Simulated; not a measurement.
## Energy ranking of SiC structures

The calculation used DFT PBE, scalar-relativistic, plane waves, PAW. All cells share a 420 eV cutoff and Γ-centred k meshes spaced at most 0.3 Å⁻¹ (0.19 for metals, 2π included).

These are static lattice energies at zero pressure. Only the structures computed here compete, so a lower one can exist. For metals, differences of a few meV/atom aren't resolved. No run is spin-polarised.

```csv
#,started from,space group,atoms,V (Å³/atom),ΔE (meV/atom),gap on mesh (eV),rattle test
1,database cell,P6_3mc (No. 186),8,10.5,0,2.22,-
2,database cell,P6_3mc (No. 186),12,10.5,0,2.03,-
3,database cell,F-43m (No. 216),2,10.5,1,1.37,-
4,database cell,P6_3mc (No. 186),4,10.5,4,2.31,-
5,"CrB type, changed",Cmcm (No. 63),4,10.1,679,0.00,-
6,"sites of a reported CoO cell, changed",Fm-3m (No. 225),2,8.3,738,0.00,-
7,litharge type,P4/nmm (No. 129),4,11.4,1574,0.00,-
8,"CuAu (L1_0) type, changed",Pm-3m (No. 221),2,9.2,2075,0.00,falls lower
```

The first two are tied within the noise. The first: Space group P6_3mc (No. 186), hexagonal, a = 3.094 Å, c = 10.129 Å. Si on Wyckoff site b (2 atoms of the primitive cell) has 4 C at 1.90 Å; Si on Wyckoff site a (2 atoms of the primitive cell) has 4 C at 1.89–1.90 Å; around C on Wyckoff site b (2 atoms of the primitive cell) lie 4 Si at 1.89–1.90 Å; C on Wyckoff site a (2 atoms of the primitive cell) is coordinated by 4 Si at 1.90 Å. Its energy against the elements is -0.204 eV/atom. Formation energies are uncorrected and refer to the lowest elemental structures computed at the same level.

Space group P6_3mc (No. 186). a = 3.094 Å, b = 3.094 Å, c = 10.129 Å, α = 90.00°, β = 90.00°, γ = 120.00°
```json
{"atom": "Si", "site": "2b", "symmetry": "3m.", "x": "0.6667", "y": "0.3333", "z": "0.9378"}
{"atom": "Si", "site": "2a", "symmetry": "3m.", "x": "0.0000", "y": "0.0000", "z": "0.6879"}
{"atom": "C", "site": "2b", "symmetry": "3m.", "x": "0.6667", "y": "0.3333", "z": "0.7498"}
{"atom": "C", "site": "2a", "symmetry": "3m.", "x": "0.0000", "y": "0.0000", "z": "0.5004"}
```

The second: Space group P6_3mc (No. 186), hexagonal, a = 3.095 Å, c = 15.187 Å. Si on Wyckoff site b (2 atoms of the primitive cell) has 4 C at 1.89–1.90 Å; Si on Wyckoff site b (2 atoms of the primitive cell) has 4 C at 1.89–1.90 Å; Si on Wyckoff site a (2 atoms of the primitive cell) has 4 C at 1.90 Å; around C on Wyckoff site a (2 atoms of the primitive cell) lie 4 Si at 1.89–1.90 Å.

Cost: 119 of the runs behind this (inputs of 2 to 12 atoms) took 1.4 s to 2.3 min of wall time each (median 41 s), on 1 to 8 threads of various AMD EPYC, Arm Neoverse and Intel Xeon processors (where recorded). Launch command of the longest: `dft run input.yaml --threads 1 --pin off --max-ram 2560MiB --backend cpu --events-out ev --progress --plain --runs-dir out`. Some hosts were shared, so the times are rough. The program was a development build.
